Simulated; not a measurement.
**One relaxed cell of KBrF$_{4}$ at several levels**

A database entry relaxed whole under r2SCAN at zero pressure (I4/mcm, No. 140):

```
CELL_PARAMETERS angstrom
-3.08613 3.08613 5.52621
3.08613 -3.08613 5.52621
3.08613 3.08613 -5.52621
ATOMIC_POSITIONS crystal
K 0.25000 0.25000 0.00000
K 0.75000 0.75000 0.00000
Br 0.50000 0.00000 0.50000
Br 0.00000 0.50000 0.50000
F 0.77770 0.27770 0.81020
F 0.27770 0.46750 0.50000
F 0.46750 0.96750 0.18980
F 0.96750 0.77770 0.50000
F 0.72230 0.53250 0.50000
F 0.22230 0.72230 0.18980
F 0.03250 0.22230 0.50000
F 0.53250 0.03250 0.81020
```

Its volume is 17.54 Å³ an atom, -0.4 % against the entry's 17.61, a cell as deposited in COD (1969).

Single points on this cell with plane-wave PAW DFT (r2SCAN 500 eV, hybrids 420 eV; fermi-dirac occupations of width 0.020 eV; no moments): r2SCAN on a 6×6×6 Γ-centred mesh; HSE06 on a 4×4×4 Γ-centred mesh; PBE0 on a 4×4×4 Γ-centred mesh.

Problem. How do gap, pressure and charges move from level to level?

Solution. The runs give:

```tsv
level	gap (eV), or kind	pressure (GPa)	Bader charge of K (e)	Bader charge of Br (e)	Bader charge of F (e)
r2SCAN	3.79	0.0	+0.92	+1.53	-0.61
HSE06	5.11	-0.6	+0.92	+1.61	-0.63
PBE0	5.89	-0.6	+0.92	+1.62	-0.63
```

Under r2SCAN the gap is 3.79 eV, over mesh and band path. HSE06 moves it by +1.32 eV and PBE0 by +2.10 eV; PBE0 keeps its exact exchange at long range, which widens the gap over HSE06's by 0.78 eV on their common mesh. The charge on Br goes from +1.53 to +1.61 e under HSE06.

Caveats: the relaxation kept the start's symmetry; HSE06 is read on its mesh and at the zone's corners, PBE0 on its mesh alone; hybrid pressures are good to a few tenths of a GPa; no spin-orbit coupling, which narrows gaps of heavier elements; pressure is positive in compression.

Timing: 4 timed runs behind this (inputs of 12 atoms) took 18 to 99 s of wall time each, on 4 threads of AMD EPYC 9R45 (Zen 5). Launch command: `dft run input.yaml --threads 4 --pin off --max-ram 10240MiB --backend cpu --events-out ev --progress --plain --runs-dir out`. The hosts were shared, and the program was a development build.
